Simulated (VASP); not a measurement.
# Zn (P6_3/mmc) in VASP: further runs, part 2 of 2

VASP 6.6.1. Earlier steps stand in the parts before.

### 4 Equation of state, PBEsol, 15.02 Å³/atom (volume scaled by 0.98)

Input file INCAR:

```
SYSTEM = Zn
PREC = Accurate
ENCUT = 520
EDIFF = 1E-7
ISMEAR = -1
SIGMA = 0.05
LREAL = .False.
LASPH = .True.
NELM = 100
ALGO = Normal
ISIF = 2
LWAVE = .False.
LCHARG = .False.
GGA = PS
NBANDS = 19
```

Input file KPOINTS:

```
Automatic mesh
0
Gamma
  11 11 6
  0 0 0
```

Input file POSCAR:

```
Zn
1.0
    2.6520799970      0.0000000000      0.0000000000
   -1.3260399985      2.2967686502      0.0000000000
    0.0000000000      0.0000000000      4.9326701367
Zn
2
Direct
    0.6666666667      0.3333333333      0.7500000000
    0.3333333333      0.6666666667      0.2500000000
```

Command:

```console
> cat potpaw_PBE.64/Zn/POTCAR > POTCAR
> mpirun -np 1 vasp_std > vasp.out
```

Wall time 49 s (1 thread of Intel Xeon Platinum 8375C at 2.90GHz (Ice Lake), shared host); peak memory 0.16 GiB.

It converged, with:

- Free energy: -3.1372 eV
- Pressure: -4.0 GPa
- Band gap on the k mesh: none (metal or under the smearing width)

Caveat: the PAW data sets were made with another functional, which shifts forces and pressure a little.

### 5 Equation of state, PBEsol, 15.64 Å³/atom (volume scaled by 1.02)

INCAR is that of step 4.

KPOINTS is that of step 4.

Input file POSCAR:

```
Zn
1.0
    2.6876826345      0.0000000000      0.0000000000
   -1.3438413173      2.3276014388      0.0000000000
    0.0000000000      0.0000000000      4.9988883757
Zn
2
Direct
    0.6666666667      0.3333333333      0.7500000000
    0.3333333333      0.6666666667      0.2500000000
```

Command:

```console
> cat potpaw_PBE.64/Zn/POTCAR > POTCAR
> mpirun -np 1 vasp_std > vasp.out
```

Wall time 37 s (1 thread of Intel Xeon Platinum 8375C at 2.90GHz (Ice Lake), shared host); peak memory 0.16 GiB.

It converged, with:

| Quantity | Value |
| --- | --- |
| Free energy | -3.0969 eV |
| Pressure | -6.5 GPa |
| Band gap on the k mesh | none (metal or under the smearing width) |

Caveat: the PAW data sets were made with another functional, which shifts forces and pressure a little.

### 6 Equation of state, PBEsol, 15.94 Å³/atom (volume scaled by 1.04)

INCAR is that of step 5.

KPOINTS is that of step 5.

Input file POSCAR:

```
Zn
1.0
    2.7051356082      0.0000000000      0.0000000000
   -1.3525678041      2.3427161574      0.0000000000
    0.0000000000      0.0000000000      5.0313495994
Zn
2
Direct
    0.6666666667      0.3333333333      0.7500000000
    0.3333333333      0.6666666667      0.2500000000
```

Potentials or basis: VASP PAW PBE potentials, release 64 (Zn).

Command:

```console
> cat potpaw_PBE.64/Zn/POTCAR > POTCAR
> mpirun -np 1 vasp_std > vasp.out
```

Run time: 37 s. Hardware: 1 thread of Intel Xeon Platinum 8375C at 2.90GHz (Ice Lake), shared host; peak memory 0.16 GiB.

It converged, with:

* Free energy: -3.0701 eV
* Pressure: -7.5 GPa
* Band gap on the k mesh: none (metal or under the smearing width)

Caveat: the PAW data sets were made with another functional, which shifts forces and pressure a little.

### 7 Equation of state, PBEsol, 16.25 Å³/atom (volume scaled by 1.06)

INCAR is that of step 6.

KPOINTS is that of step 6.

Input file POSCAR:

```
Zn
1.0
    2.7223662359      0.0000000000      0.0000000000
   -1.3611831179      2.3576383187      0.0000000000
    0.0000000000      0.0000000000      5.0633972761
Zn
2
Direct
    0.6666666667      0.3333333333      0.7500000000
    0.3333333333      0.6666666667      0.2500000000
```

Command:

```console
> cat potpaw_PBE.64/Zn/POTCAR > POTCAR
> mpirun -np 1 vasp_std > vasp.out
```

It took 40 s on 1 thread of Intel Xeon Platinum 8375C at 2.90GHz (Ice Lake), shared host; peak memory 0.16 GiB.

It converged, with:

* Free energy: -3.0398 eV
* Pressure: -8.4 GPa
* Band gap on the k mesh: none (metal or under the smearing width)

Caveat: the PAW data sets were made with another functional, which shifts forces and pressure a little.

### 8 Equation of state, PBEsol

Potentials or basis: VASP PAW PBE potentials, release 64 (Zn).

This step only gathers the single runs of the series.

Results:

```
Equilibrium volume                        : 14.30 Å³/atom (rough: see the caveat)
Bulk modulus at fixed shape and positions : 91 GPa (rough)
```

Energy against volume, from the lowest point:
| volume (Å³/atom) | energy (meV/atom) |
| --- | --- |
| 14.410 | 0.00 |
| 14.716 | 2.99 |
| 15.023 | 9.11 |
| 15.330 | 17.98 |
| 15.636 | 29.25 |
| 15.943 | 42.63 |
| 16.249 | 57.82 |

Caveat: the minimum lies near or beyond the end of the volumes run; the cell was scaled at fixed shape and fractional positions, which overstates the stiffness of a crystal with free parameters, most of all of layers and chains; the PAW data sets were made with another functional, which shifts forces and pressure a little.

### 9 Equation of state, PBE, 14.41 Å³/atom (volume scaled by 0.94)

Input file INCAR:

```
SYSTEM = Zn
PREC = Accurate
ENCUT = 520
EDIFF = 1E-7
ISMEAR = -1
SIGMA = 0.05
LREAL = .FALSE.
LASPH = .TRUE.
NELM = 100
ALGO = Normal
ISIF = 2
LWAVE = .FALSE.
LCHARG = .FALSE.
GGA = PE
NBANDS = 19
```

Input file KPOINTS:

```
regular mesh
0
G
  11 11 6
  0 0 0
```

Input file POSCAR:

```
Zn
1.0
    2.6154949103      0.0000000000      0.0000000000
   -1.3077474551      2.2650850358      0.0000000000
    0.0000000000      0.0000000000      4.8646246159
Zn
2
Direct
    0.6666666667      0.3333333333      0.7500000000
    0.3333333333      0.6666666667      0.2500000000
```

Potentials or basis: VASP PAW PBE potentials, release 64 (Zn).

Command:

```console
> cat potpaw_PBE.64/Zn/POTCAR > POTCAR
> mpirun -np 1 vasp_std > vasp.out
```

Run time: 35 s. Hardware: 1 thread of Intel Xeon Platinum 8488C (Sapphire Rapids), shared host; peak memory 0.15 GiB.

The run converged. Its results:

```
Free energy            : -2.1787 eV
Pressure               : 4.9 GPa
Band gap on the k mesh : none (metal or under the smearing width)
```

### 10 Equation of state, PBE, 14.72 Å³/atom (volume scaled by 0.96)

Input file INCAR:

```
ALGO = Normal ; EDIFF = 1E-7
ENCUT = 520 ; GGA = PE
ISIF = 2 ; ISMEAR = -1
LASPH = True ; LCHARG = False
LREAL = False ; LWAVE = False
NBANDS = 19 ; NELM = 80
PREC = Accurate ; SIGMA = 0.05
```

Input file KPOINTS:

```
k-points
0
Gamma
  11 11 6
```

Input file POSCAR:

```
Zn
1.0
    2.6339144954      0.0000000000      0.0000000000
   -1.3169572477      2.2810368644      0.0000000000
    0.0000000000      0.0000000000      4.8988836645
Zn
2
Direct
    0.6666666667      0.3333333333      0.7500000000
    0.3333333333      0.6666666667      0.2500000000
```

Command:

```console
> cat potpaw_PBE.64/Zn/POTCAR > POTCAR
> mpirun -np 1 vasp_std > vasp.out
```

Wall time 28 s (1 thread of Intel Xeon Platinum 8488C (Sapphire Rapids), shared host); peak memory 0.15 GiB.

Results (log left out):

- Free energy: -2.1935 eV
- Pressure: 2.9 GPa
- Band gap on the k mesh: none (metal or under the smearing width)

### 11 Equation of state, PBE, 15.02 Å³/atom (volume scaled by 0.98)

Input file INCAR:

```
SYSTEM = Zn
  PREC = Accurate
  ENCUT = 520
  EDIFF = 1E-7
  ISMEAR = -1
  SIGMA = 0.05
  LREAL = .FALSE.
  LASPH = .TRUE.
  NELM = 80
  ALGO = Normal
  ISIF = 2
  LWAVE = .FALSE.
  LCHARG = .FALSE.
  GGA = PE
  NBANDS = 19
```

Input file KPOINTS:

```
regular mesh
0
G
  11 11 6
  0 0 0
```

Input file POSCAR:

```
Zn
1.0
    2.6520799970      0.0000000000      0.0000000000
   -1.3260399985      2.2967686502      0.0000000000
    0.0000000000      0.0000000000      4.9326701367
Zn
2
Direct
    0.6666666667      0.3333333333      0.7500000000
    0.3333333333      0.6666666667      0.2500000000
```

Command:

```console
> cat potpaw_PBE.64/Zn/POTCAR > POTCAR
> mpirun -np 1 vasp_std > vasp.out
```

Run time: 36 s. Hardware: 1 thread of Intel Xeon Platinum 8488C (Sapphire Rapids), shared host; peak memory 0.15 GiB.

The run converged. Its results:

- Free energy: -2.2012 eV
- Pressure: 1.2 GPa
- Band gap on the k mesh: none (metal or under the smearing width)

### 12 Equation of state, PBE, 15.64 Å³/atom (volume scaled by 1.02)

Input file INCAR:

```
PREC = Accurate
ENCUT = 520
EDIFF = 1E-7
ISMEAR = -1
SIGMA = 0.05
LREAL = False
LASPH = True
NELM = 80
ALGO = Normal
ISIF = 2
LWAVE = False
LCHARG = False
GGA = PE
NBANDS = 19
```

Input file KPOINTS:

```
Automatic mesh
0
Gamma
  11 11 6
```

Input file POSCAR:

```
Zn
1.0
    2.6876826345      0.0000000000      0.0000000000
   -1.3438413173      2.3276014388      0.0000000000
    0.0000000000      0.0000000000      4.9988883757
Zn
2
Direct
    0.6666666667      0.3333333333      0.7500000000
    0.3333333333      0.6666666667      0.2500000000
```

Potentials or basis: VASP PAW PBE potentials, release 64 (Zn).

Command:

```console
> cat potpaw_PBE.64/Zn/POTCAR > POTCAR
> mpirun -np 1 vasp_std > vasp.out
```

It took 30 s on 1 thread of Intel Xeon Platinum 8488C (Sapphire Rapids), shared host; peak memory 0.15 GiB.

It converged, with:

| Item | Value |
| --- | --- |
| Free energy | -2.1987 eV |
| Pressure | -1.7 GPa |
| Band gap on the k mesh | none (metal or under the smearing width) |

### 13 Equation of state, PBE, 15.94 Å³/atom (volume scaled by 1.04)

Input file INCAR:

```
SYSTEM = Zn
ALGO     = Normal         ! electronic algorithm
EDIFF    = 1E-7           ! SCF threshold, eV
ENCUT    = 520            ! plane-wave cutoff, eV
GGA      = PE             ! functional
ISIF     = 2              ! what is computed and relaxed
ISMEAR   = -1             ! smearing method
LASPH    = .TRUE.         ! aspherical terms in the spheres
LCHARG   = .FALSE.        ! write CHGCAR
LREAL    = .FALSE.        ! projectors in reciprocal space
LWAVE    = .FALSE.        ! write WAVECAR
NBANDS   = 19             ! bands
NELM     = 60             ! most SCF steps
PREC     = Accurate       ! precision mode
SIGMA    = 0.05           ! smearing width, eV
```

Input file KPOINTS:

```
k-points
0
G
  11 11 6
  0 0 0
```

Input file POSCAR:

```
Zn
1.0
    2.7051356082      0.0000000000      0.0000000000
   -1.3525678041      2.3427161574      0.0000000000
    0.0000000000      0.0000000000      5.0313495994
Zn
2
Direct
    0.6666666667      0.3333333333      0.7500000000
    0.3333333333      0.6666666667      0.2500000000
```

Command:

```console
> cat potpaw_PBE.64/Zn/POTCAR > POTCAR
> mpirun -np 1 vasp_std > vasp.out
```

Wall time 26 s (1 thread of Intel Xeon Platinum 8488C (Sapphire Rapids), shared host); peak memory 0.16 GiB.

Results (log left out):

```
Free energy            : -2.1898 eV
Pressure               : -2.9 GPa
Band gap on the k mesh : none (metal or under the smearing width)
```

### 14 Equation of state, PBE, 16.25 Å³/atom (volume scaled by 1.06)

Input file INCAR:

```
SYSTEM = Zn
  PREC = Accurate
  ENCUT = 520
  EDIFF = 1E-7
  ISMEAR = -1
  SIGMA = 0.05
  LREAL = .FALSE.
  LASPH = .TRUE.
  NELM = 60
  ALGO = Normal
  ISIF = 2
  LWAVE = .FALSE.
  LCHARG = .FALSE.
  GGA = PE
  NBANDS = 19
```

Input file KPOINTS:

```
Automatic mesh
0
G
  11 11 6
  0 0 0
```

Input file POSCAR:

```
Zn
1.0
    2.7223662359      0.0000000000      0.0000000000
   -1.3611831179      2.3576383187      0.0000000000
    0.0000000000      0.0000000000      5.0633972761
Zn
2
Direct
    0.6666666667      0.3333333333      0.7500000000
    0.3333333333      0.6666666667      0.2500000000
```

Command:

```console
> cat potpaw_PBE.64/Zn/POTCAR > POTCAR
> mpirun -np 1 vasp_std > vasp.out
```

Wall time 36 s (1 thread of Intel Xeon Platinum 8488C (Sapphire Rapids), shared host); peak memory 0.15 GiB.

Results (log left out):

```
Free energy            : -2.1767 eV
Pressure               : -3.9 GPa
Band gap on the k mesh : none (metal or under the smearing width)
```

### 15 Equation of state, PBE

Potentials or basis: VASP PAW PBE potentials, release 64 (Zn).

This step only gathers the single runs of the series.

Results:

```
Equilibrium volume                        : 15.25 Å³/atom
Bulk modulus at fixed shape and positions : 74 GPa
Pressure derivative of the bulk modulus   : 5.2
```

Energy against volume, from the lowest point:
| volume (Å³/atom) | energy (meV/atom) |
| --- | --- |
| 14.410 | 12.02 |
| 14.716 | 4.62 |
| 15.023 | 0.75 |
| 15.330 | 0.00 |
| 15.636 | 2.01 |
| 15.943 | 6.45 |
| 16.249 | 13.02 |

Caveat: the cell was scaled at fixed shape and fractional positions, which overstates the stiffness of a crystal with free parameters, most of all of layers and chains.
